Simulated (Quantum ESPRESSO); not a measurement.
# SmO (Fm-3m) in Quantum ESPRESSO: reference runs, part 2 of 2

Quantum ESPRESSO 7.5.

## (4) Single point, PBE, collinear spin, ferromagnetic start, 14.97 Å³/atom

pw.in

```
&CONTROL
  calculation = 'scf'
  prefix = 'pwscf'
  outdir = './tmp'
  pseudo_dir = './pseudo'
  tprnfor = .true.
  tstress = .true.
  disk_io = 'nowf'
/
&SYSTEM
  ibrav = 0
  nat = 2
  ntyp = 2
  ecutwfc = 55
  ecutrho = 440
  nbnd = 21
  occupations = 'smearing'
  smearing = 'fd'
  degauss = 0.00367493
  nspin = 2
  starting_magnetization(1) = 0.3125
  starting_magnetization(2) = 0
/
&ELECTRONS
  conv_thr = 4d-10
  electron_maxstep = 120
  mixing_beta = 0.3
/
ATOMIC_SPECIES
Sm   150.3600 Sm.paw.z_16.atompaw.wentzcovitch.v1.2.upf
O     15.9990 O.pbe-n-kjpaw_psl.0.1.UPF
CELL_PARAMETERS angstrom
   0.0000000000    2.4646386495    2.4646386495
   2.4646386495    0.0000000000    2.4646386495
   2.4646386495    2.4646386495    0.0000000000
ATOMIC_POSITIONS crystal
Sm     0.0000000000    0.0000000000    0.0000000000
O      0.5000000000    0.5000000000    0.5000000000
K_POINTS automatic
9 9 9 0 0 0
```

Potentials or basis: SSSP 1.3 efficiency PBE.

On the command line:

```console
$ OMP_NUM_THREADS=1 pw.x -in pw.in > pw.out
```

pw.out:

```text
This program is part of the open-source Quantum ESPRESSO suite
     for quantum simulation of materials; please cite
         "P. Giannozzi et al., J. Phys.:Condens. Matter 21 395502 (2009);
         "P. Giannozzi et al., J. Phys.:Condens. Matter 29 465901 (2017);
         "P. Giannozzi et al., J. Chem. Phys. 152 154105 (2020);
     in publications or presentations arising from this work. More details at

     file Sm.paw.z_16.atompaw.wentzcovitch.v1.2.upf: wavefunction(s)  6S 0P 5D 0D 4F 0F renormalized
     file O.pbe-n-kjpaw_psl.0.1.UPF: wavefunction(s)  2P renormalized
     Message from routine setup:
     using ibrav=0 with symmetry is DISCOURAGED, use correct ibrav instead

     G-vector sticks info
     --------------------
     sticks:   dense  smooth     PW     G-vecs:    dense   smooth      PW
     Sum        1303     661    199                31283    11113    1917

     Using Slab Decomposition

     bravais-lattice index     =            0
[... 685 lines left out ...]
   -21.0805  -3.9413  -1.9931  -1.9622  -0.3199  10.9196  12.1642  12.2758
    17.8717  18.7821  19.8551  19.8858  19.9225  20.0085  20.1509  20.6221
    20.9342  22.2747  24.7467  25.2030  27.8565

     the Fermi energy is    16.3929 ev

!    total energy              =    -646.24661603 Ry
     total all-electron energy =      -755.093508 Ry
     estimated scf accuracy    <          3.5E-10 Ry
     smearing contrib. (-TS)   =      -0.00461619 Ry
     internal energy E=F+TS    =    -646.24199984 Ry

     The total energy is F=E-TS. E is the sum of the following terms:
     one-electron contribution =     -34.85721118 Ry
     hartree contribution      =      39.75251349 Ry
     xc contribution           =     -26.48904573 Ry
     ewald contribution        =    -166.18476478 Ry
     one-center paw contrib.   =    -458.46349164 Ry

     total magnetization       =     5.80 Bohr mag/cell
     absolute magnetization    =     6.01 Bohr mag/cell

     convergence has been achieved in  14 iterations

     Forces acting on atoms (cartesian axes, Ry/au):

     atom    1 type  1   force =     0.00000000   -0.00000000   -0.00000000
     atom    2 type  2   force =    -0.00000000    0.00000000    0.00000000

     Total force =     0.000000     Total SCF correction =     0.000000

     Computing stress (Cartesian axis) and pressure

          total   stress  (Ry/bohr**3)                   (kbar)     P=       80.08
   0.00054437  -0.00000000   0.00000000           80.08       -0.00        0.00
  -0.00000000   0.00054437  -0.00000000           -0.00       80.08       -0.00
   0.00000000  -0.00000000   0.00054437            0.00       -0.00       80.08

=------------------------------------------------------------------------------=
   JOB DONE.
=------------------------------------------------------------------------------=
```

Run time: 93 s. Hardware: 1 thread of Arm Neoverse V1, shared host; peak memory 0.37 GiB.

Results:

- Free energy: -8792.6331 eV
- Pressure: 8.0 GPa
- Band gap on the k mesh: none (metal or under the smearing width)
- Net moment: 5.80 μB per cell
- Absolute moment: 6.01 μB per cell
- Site moments: Sm +5.39; O -0.08 μB
- Valence electrons inside the program's atomic spheres: Sm 12.39; O 6.42

Caveat: the magnetic or orbital state may not be the lowest; spin-orbit coupling is left out, which moves the levels of the heavy elements; without U or exact exchange the f levels are misplaced, which can close gaps and shift moments and volumes.

## (5) Single point, PBE, collinear spin, ferromagnetic start, 15.29 Å³/atom

Changes to pw.in since step 4:

```diff
@@ -32,5 +32,5 @@
 CELL_PARAMETERS angstrom
-   0.0000000000    2.4646386495    2.4646386495
-   2.4646386495    0.0000000000    2.4646386495
-   2.4646386495    2.4646386495    0.0000000000
+   0.0000000000    2.4819958316    2.4819958316
+   2.4819958316    0.0000000000    2.4819958316
+   2.4819958316    2.4819958316    0.0000000000
 ATOMIC_POSITIONS crystal
```

On the command line:

```console
$ OMP_NUM_THREADS=1 pw.x -in pw.in > pw.out
```

Run time: 1.8 min. Hardware: 1 thread of Arm Neoverse V1, shared host; peak memory 0.38 GiB.

Results (log left out):

* Free energy: -8792.6593 eV
* Pressure: 5.0 GPa
* Band gap on the k mesh: none (metal or under the smearing width)
* Net moment: 5.81 μB per cell
* Absolute moment: 6.01 μB per cell
* Site moments: Sm +5.41; O -0.08 μB
* Valence electrons inside the program's atomic spheres: Sm 12.44; O 6.43

Caveat: the magnetic or orbital state may not be the lowest; spin-orbit coupling is left out, which moves the levels of the heavy elements; without U or exact exchange the f levels are misplaced, which can close gaps and shift moments and volumes.

## (6) Single point, PBE, collinear spin, ferromagnetic start, 15.61 Å³/atom

Changes to pw.in since step 5:

```diff
@@ -32,5 +32,5 @@
 CELL_PARAMETERS angstrom
-   0.0000000000    2.4819958316    2.4819958316
-   2.4819958316    0.0000000000    2.4819958316
-   2.4819958316    2.4819958316    0.0000000000
+   0.0000000000    2.4991135852    2.4991135852
+   2.4991135852    0.0000000000    2.4991135852
+   2.4991135852    2.4991135852    0.0000000000
 ATOMIC_POSITIONS crystal
```

Potentials or basis: SSSP 1.3 efficiency PBE.

On the command line:

```console
$ OMP_NUM_THREADS=1 pw.x -in pw.in > pw.out
```

Run time: 95 s. Hardware: 1 thread of Arm Neoverse V1, shared host; peak memory 0.38 GiB.

It converged, with:

```
Free energy                                           : -8792.6744 eV
Pressure                                              : 2.4 GPa
Band gap on the k mesh                                : none (metal or under the smearing width)
Net moment                                            : 5.82 μB per cell
Absolute moment                                       : 6.02 μB per cell
Site moments                                          : Sm +5.43; O -0.08 μB
Valence electrons inside the program's atomic spheres : Sm 12.48; O 6.44
```

Caveat: the magnetic or orbital state may not be the lowest; spin-orbit coupling is left out, which moves the levels of the heavy elements; without U or exact exchange the f levels are misplaced, which can close gaps and shift moments and volumes.

## (7) Single point, PBE, collinear spin, ferromagnetic start, 15.93 Å³/atom

Changes to pw.in since step 6:

```diff
@@ -32,5 +32,5 @@
 CELL_PARAMETERS angstrom
-   0.0000000000    2.4991135852    2.4991135852
-   2.4991135852    0.0000000000    2.4991135852
-   2.4991135852    2.4991135852    0.0000000000
+   0.0000000000    2.5160000000    2.5160000000
+   2.5160000000    0.0000000000    2.5160000000
+   2.5160000000    2.5160000000    0.0000000000
 ATOMIC_POSITIONS crystal
```

On the command line:

```console
$ OMP_NUM_THREADS=1 pw.x -in pw.in > pw.out
```

Wall time 1.7 min (1 thread of Arm Neoverse V1, shared host); peak memory 0.39 GiB.

The run converged. Its results:

```yaml
Free_energy: -8792.6799 eV
Pressure: 0.1 GPa
Band_gap_on_the_k_mesh: none (metal or under the smearing width)
Net_moment: 5.84 μB per cell
Absolute_moment: 6.04 μB per cell
Site_moments: Sm +5.44; O -0.08 μB
Valence_electrons_inside_the_program's_atomic_spheres: Sm 12.53; O 6.45
```

Caveat: the magnetic or orbital state may not be the lowest; spin-orbit coupling is left out, which moves the levels of the heavy elements; without U or exact exchange the f levels are misplaced, which can close gaps and shift moments and volumes.

## (8) Single point, PBE, collinear spin, ferromagnetic start, 16.25 Å³/atom

Changes to pw.in since step 7:

```diff
@@ -32,5 +32,5 @@
 CELL_PARAMETERS angstrom
-   0.0000000000    2.5160000000    2.5160000000
-   2.5160000000    0.0000000000    2.5160000000
-   2.5160000000    2.5160000000    0.0000000000
+   0.0000000000    2.5326627373    2.5326627373
+   2.5326627373    0.0000000000    2.5326627373
+   2.5326627373    2.5326627373    0.0000000000
 ATOMIC_POSITIONS crystal
```

On the command line:

```console
$ OMP_NUM_THREADS=1 pw.x -in pw.in > pw.out
```

Run time: 1.7 min. Hardware: 1 thread of Arm Neoverse V1, shared host; peak memory 0.41 GiB.

It converged, with:

* Free energy: -8792.6769 eV
* Pressure: -1.8 GPa
* Band gap on the k mesh: none (metal or under the smearing width)
* Net moment: 5.86 μB per cell
* Absolute moment: 6.06 μB per cell
* Site moments: Sm +5.46; O -0.08 μB
* Valence electrons inside the program's atomic spheres: Sm 12.57; O 6.46

Caveat: the magnetic or orbital state may not be the lowest; spin-orbit coupling is left out, which moves the levels of the heavy elements; without U or exact exchange the f levels are misplaced, which can close gaps and shift moments and volumes.

## (9) Single point, PBE, collinear spin, ferromagnetic start, 16.56 Å³/atom

Changes to pw.in since step 8:

```diff
@@ -32,5 +32,5 @@
 CELL_PARAMETERS angstrom
-   0.0000000000    2.5326627373    2.5326627373
-   2.5326627373    0.0000000000    2.5326627373
-   2.5326627373    2.5326627373    0.0000000000
+   0.0000000000    2.5491090600    2.5491090600
+   2.5491090600    0.0000000000    2.5491090600
+   2.5491090600    2.5491090600    0.0000000000
 ATOMIC_POSITIONS crystal
```

Potentials or basis: SSSP 1.3 efficiency PBE.

On the command line:

```console
$ OMP_NUM_THREADS=1 pw.x -in pw.in > pw.out
```

It took 2.9 min on 1 thread of Arm Neoverse V1, shared host; peak memory 0.41 GiB.

Results (log left out):

| Item | Value |
| --- | --- |
| Free energy | -8792.6665 eV |
| Pressure | -3.6 GPa |
| Band gap on the k mesh | none (metal or under the smearing width) |
| Net moment | 5.88 μB per cell |
| Absolute moment | 6.08 μB per cell |
| Site moments | Sm +5.48; O -0.08 μB |
| Valence electrons inside the program's atomic spheres | Sm 12.62; O 6.47 |

Caveat: the magnetic or orbital state may not be the lowest; spin-orbit coupling is left out, which moves the levels of the heavy elements; without U or exact exchange the f levels are misplaced, which can close gaps and shift moments and volumes.

## (10) Single point, PBE, collinear spin, ferromagnetic start, 16.88 Å³/atom

Changes to pw.in since step 9:

```diff
@@ -32,5 +32,5 @@
 CELL_PARAMETERS angstrom
-   0.0000000000    2.5491090600    2.5491090600
-   2.5491090600    0.0000000000    2.5491090600
-   2.5491090600    2.5491090600    0.0000000000
+   0.0000000000    2.5653458612    2.5653458612
+   2.5653458612    0.0000000000    2.5653458612
+   2.5653458612    2.5653458612    0.0000000000
 ATOMIC_POSITIONS crystal
```

On the command line:

```console
$ OMP_NUM_THREADS=1 pw.x -in pw.in > pw.out
```

Wall time 2.4 min (1 thread of Arm Neoverse V1, shared host); peak memory 0.42 GiB.

The run converged. Its results:

| Quantity | Value |
| --- | --- |
| Free energy | -8792.6493 eV |
| Pressure | -5.2 GPa |
| Band gap on the k mesh | none (metal or under the smearing width) |
| Net moment | 5.90 μB per cell |
| Absolute moment | 6.11 μB per cell |
| Site moments | Sm +5.50; O -0.08 μB |
| Valence electrons inside the program's atomic spheres | Sm 12.66; O 6.48 |

Caveat: the magnetic or orbital state may not be the lowest; spin-orbit coupling is left out, which moves the levels of the heavy elements; without U or exact exchange the f levels are misplaced, which can close gaps and shift moments and volumes.

## (11) Equation of state, PBE, collinear spin, ferromagnetic start

Potentials or basis: SSSP 1.3 efficiency PBE.

No new run: the results of the series are fitted here.

What came out:

- Equilibrium volume: 15.97 Å³/atom
- Bulk modulus: 105 GPa
- Pressure derivative of the bulk modulus: 5.3

Energy against volume, from the lowest point:
```tsv
volume (Å³/atom)	energy (meV/atom)
14.971	23.36
15.290	10.30
15.608	2.74
15.927	0.00
16.245	1.47
16.564	6.71
16.883	15.27
```

Caveat: the magnetic or orbital state may not be the lowest; spin-orbit coupling is left out, which moves the levels of the heavy elements; without U or exact exchange the f levels are misplaced, which can close gaps and shift moments and volumes. The state reached can hang on the start; a lower one may exist.

## (12) Overview

```csv
task,cell,gap on the mesh (eV),pressure (GPa),moment (μB)
single point,as given,none,0.1,5.84
single point,"atoms moved at random, drawn with an rms of 0.05 Å",none,0.7,5.86
equation of state,as given,-,-,-
```

Alike in all rows: level PBE; potentials or basis SSSP 1.3 efficiency PBE; spin collinear, ferromagnetic start; k mesh 9 × 9 × 9; cutoff (eV) 748; smearing fermi-dirac 0.05 eV.

Caveats: the magnetic or orbital state may not be the lowest; spin-orbit coupling is left out, which moves the levels of the heavy elements; without U or exact exchange the f levels are misplaced, which can close gaps and shift moments and volumes.

Total energies depend on the potentials used, so only differences within one code and one set of settings carry meaning.
